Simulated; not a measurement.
## Charge transition levels of the Fe on the Al site in AlN, term by term

Level of theory: DFT PBE, scalar-relativistic, plane waves, PAW. Run with 420 eV cutoff, 2×2×2 k-mesh, Gaussian smearing of 0.01 eV, collinear spin.

Host crystal, relaxed:

```xyz
4
Lattice="3.1302 0.0000 0.0000 -1.5651 2.7108 0.0000 0.0000 0.0000 5.0180" Properties=species:S:1:pos:R:3 pbc="T T T"
Al    1.5651    0.9036    2.5052
Al    0.0000    1.8072    5.0142
N     1.5651    0.9036    4.4197
N     0.0000    1.8072    1.9107
```

The Fe on the Al site was set at (0.667, 0.333, 0.499) of the host cell, in a supercell of 72 sites (766 Å³), relaxed at fixed cell in each charge q, from a start with the atoms near it displaced at random. The host's Kohn–Sham gap is 4.03 eV and its static dielectric constant 8.8 (mean). For each charge: the supercell's free energy over the neutral one with q electrons exchanged at the valence band top, F(q) − F(0) + qE_v; the image-charge term; and the term that aligns the potential far from the defect with the host's.

| q | F(q) − F(0) + qE_v (eV) | image charge (eV) | alignment (eV) |
| --- | --- | --- | --- |
| 0 | 0.000 | 0.000 | 0.000 |
| -1 | 2.615 | 0.256 | -0.130 |

Problem. Add the terms and find the levels between neighbouring charges, ε(q/q′) = [A(q′) − A(q)]/(q − q′), with and without the two corrections.

Solution. A(q): 0.000 eV for 0, 2.741 eV for -1.
```
 level corrected (eV over E_v) uncorrected (eV)
(0/-1)                     2.74              2.61
```

As a check, a point charge in a simple cubic cell of this volume has q²αe²/(2εL) = 0.253 q² eV (e² = 14.40 eV Å, α = 2.837, L = 9.15 Å); the shape of the real cell and the anisotropy of ε can change it somewhat. The term grows as q², so it pushes donor levels down and acceptor levels up.

Problem. Which of these charges is lowest with the Fermi level at the valence band top, at mid-gap and at the conduction band bottom?

Solution. The line A(q) + qE_F that lies lowest gives the charge: 0 at E_F = 0.00 eV, 0 at E_F = 2.02 eV, -1 at E_F = 4.03 eV. Charges beyond those computed could lie lower near the band edges.

Problem. The neutral defect forms at 3.85 eV with atoms taken from and returned to the elements. What are the formation energies at those three Fermi levels, and what share of sites would hold the defect at 1200 K with E_F at mid-gap, if the host still stood at that temperature?

Solution. E_f = E_f(0) + A(q) + qE_F = 3.85, 3.85, 2.56 eV. In the dilute limit the share is exp(−E_f/k_BT) = exp(−3.854/0.1034) = 6.5×10⁻¹⁷, leaving out degeneracy and vibrational entropy. Both elements stand at their elemental potentials, a limit that the host or competing compounds often put out of reach. The small cell and the narrow Kohn–Sham gap leave errors of tenths of an eV or more, which change the share by orders of magnitude.

Cost: 3 runs of about 2.8 core-hours in all, on AMD EPYC (Zen 3) (shared hosts).